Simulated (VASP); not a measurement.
Input of a VASP 6.6.1 run:

Contents of INCAR:

```
SYSTEM = ZrO2
ALGO     = Normal         ! electronic algorithm
EDIFF    = 1E-7           ! SCF threshold, eV
ENCUT    = 520            ! plane-wave cutoff, eV
GGA      = PE             ! functional
ISIF     = 2              ! what is computed and relaxed
ISMEAR   = 0              ! smearing method
LASPH    = .True.         ! aspherical terms in the spheres
LCHARG   = .False.        ! write CHGCAR
LREAL    = .False.        ! projectors in reciprocal space
LWAVE    = .False.        ! write WAVECAR
NBANDS   = 19             ! bands
NELM     = 60             ! most SCF steps
PREC     = Accurate       ! precision mode
SIGMA    = 0.05           ! smearing width, eV
```

Contents of KPOINTS:

```
k-points
0
Gamma
  8 8 8
  0 0 0
```

POSCAR

```
ZrO2
1.0
    0.0000000000      2.7307548500      2.6348266937
    2.3086709622      0.0000000000      2.6348266937
    2.3086709622      2.7307548500      0.0000000000
Zr O
1 2
Direct
    0.0000000000      0.0000000000      0.0000000000
    0.2500000000      0.2500000000      0.2500000000
    0.7500000000      0.7500000000      0.7500000000
```

Potentials or basis: VASP PAW PBE potentials, release 64 (Zr_sv, O).

Launch:

```bash
$ cat potpaw_PBE.64/Zr_sv/POTCAR potpaw_PBE.64/O/POTCAR > POTCAR
$ mpirun -np 1 vasp_std > vasp.out
```

Q: Estimate the pressure.

A: 3.4 GPa.

Q: Estimate the band gap on the k mesh.

A: 1.15 eV, indirect (least direct gap 1.51 eV).

Stress tensor (GPa, compression positive):
```
 47.06   0.00   0.00
  0.00 -26.54   0.00
  0.00   0.00 -10.20
```

A k mesh can miss the band edges.

Time and hardware: the PBE single point behind this (3 atoms in its input) took 96 s of wall time on one MPI rank of AMD EPYC 7R43 (Zen 3). The host was shared, so the time is rough.
